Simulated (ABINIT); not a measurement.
## Mg2Ge in ABINIT: convergence with k mesh

Input of the first run (k mesh 1 × 1 × 1); the others differ in this setting and in those tied to it:

run.abi

```
# Pseudopotentials
pp_dirpath "./"
pseudos "Ge.GGA_PBE-JTH.xml, Mg.GGA_PBE-JTH.xml"

# Structure
acell 3*1.0
rprim
     0.0000000000     6.0263366114     6.0263366114
     6.0263366114     0.0000000000     6.0263366114
     6.0263366114     6.0263366114     0.0000000000
ntypat 2
znucl 32 12
natom 3
typat 1 2 2
xred
     0.0000000000     0.0000000000     0.0000000000
     0.7500000000     0.7500000000     0.7500000000
     0.2500000000     0.2500000000     0.2500000000

# Plane-wave basis
ecut 22.0
pawecutdg 44.0
pawxcdev 0

# k points
kptopt 1
ngkpt 1 1 1
nshiftk 1
shiftk 0.0 0.0 0.0

# Exchange and correlation
ixc -116133

# Bands and occupations
nband 21
occopt 4
tsmear 0.00183747

# SCF cycle
nstep 100
tolvrs 1.0e-9

# Output
iomode 3
prtwf 0
prtden 0
prteig 0
prtebands 0
enunit 2
```

Potentials or basis: JTH PAW PBE v2.0.

The run is started by

```sh
$ abinit run.abi > log 2>&1
```

Hardware: 1 thread of Arm Neoverse V2, on a shared host.

**Question.** The values tried are 1 × 1 × 1, 2 × 2 × 2, 3 × 3 × 3, 4 × 4 × 4, 5 × 5 × 5, 6 × 6 × 6, 7 × 7 × 7, 9 × 9 × 9, 10 × 10 × 10, loosest first. From which on does the pressure stay within 0.1 GPa of the tightest run that finished?

**Answer.** From 6 × 6 × 6 on.

| k mesh | energy less the tightest run (meV/atom) | pressure (GPa) | gap on the mesh (eV) | SCF cycles | CPU time (s) | peak memory (GiB) |
| --- | --- | --- | --- | --- | --- | --- |
| 1 × 1 × 1 | 4434.24 | 8.63 | 0.966 | 13 | 12 | 0.12 |
| 2 × 2 × 2 | 724.71 | -0.46 | 0.000 | 19 | 19 | 0.12 |
| 3 × 3 × 3 | 188.10 | -0.75 | 0.731 | 12 | 15 | 0.12 |
| 4 × 4 × 4 | 60.53 | -0.76 | 0.053 | 13 | 20 | 0.13 |
| 5 × 5 × 5 | 21.92 | -0.67 | 0.344 | 12 | 23 | 0.13 |
| 6 × 6 × 6 | 8.49 | -0.62 | 0.087 | 12 | 29 | 0.14 |
| 7 × 7 × 7 | 3.40 | -0.60 | 0.230 | 12 | 36 | 0.14 |
| 9 × 9 × 9 | 0.42 | -0.57 | 0.180 | 12 | 55 | 0.16 |
| 10 × 10 × 10 | 0.00 | -0.56 | 0.097 | 12 | 70 | 0.18 |

Against the tightest run, the energy stays within 1 meV/atom from 9 × 9 × 9 on. Not settled before the last step: the gap on the mesh (to 0.01 eV). Meshes of other sizes hit other points, so gaps and Fermi surfaces needn't settle smoothly. The tightest run that finished is the yardstick and may itself not be fully converged.

Caveat, for the tightest run too: the PAW data sets were made with another functional, which shifts forces and pressure a little.
